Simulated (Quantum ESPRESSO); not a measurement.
## Mg2Ge in Quantum ESPRESSO: the effect of functional

Mg2Ge:

```
Ge Mg
1.0
     0.00000    3.18900    3.18900
     3.18900    0.00000    3.18900
     3.18900    3.18900    0.00000
Ge Mg
1 2
Direct
  0.00000 0.00000 0.00000
  0.75000 0.75000 0.75000
  0.25000 0.25000 0.25000
```

Alike in all runs:

| Property | Result |
| --- | --- |
| Program | Quantum ESPRESSO 7.5 |
| Task | dielectric tensor |
| Cutoff | 612 eV |
| Density cutoff | 4898 eV |
| k mesh | 4 × 4 × 4, shifted |
| Occupations | fermi-dirac, width 0.05 eV |
| Spin | no spin polarisation |

| functional | potentials or basis | pressure (GPa) | dielectric constant (mean) |
| --- | --- | --- | --- |
| LDA | GBRV 1.5 LDA | -2.4 | 19.78 |
| PBE | GBRV 1.5 PBE | 0.9 | 18.78 |
| PBEsol | GBRV 1.5 PBEsol | -0.5 | 19.01 |
| WC | GBRV 1.5 PBE | -0.3 | 18.98 |
| BLYP | GBRV 1.5 PBE | 2.1 | 17.98 |
| AM05 | GBRV 1.5 PBE | ? | ? |

Question: What does the run with functional AM05 give?

Answer: Pressure -0.4 GPa; dielectric constant 19.29 mean.

Caveats: the potentials were made for another functional, which shifts forces and pressure (some runs).

Timing: 6 timed runs behind this (inputs of 3 atoms) took 3.3 to 3.7 min of wall time each (median 3.6 min), on one thread of AMD EPYC 7R43 (Zen 3). The hosts were shared, so the times are rough.
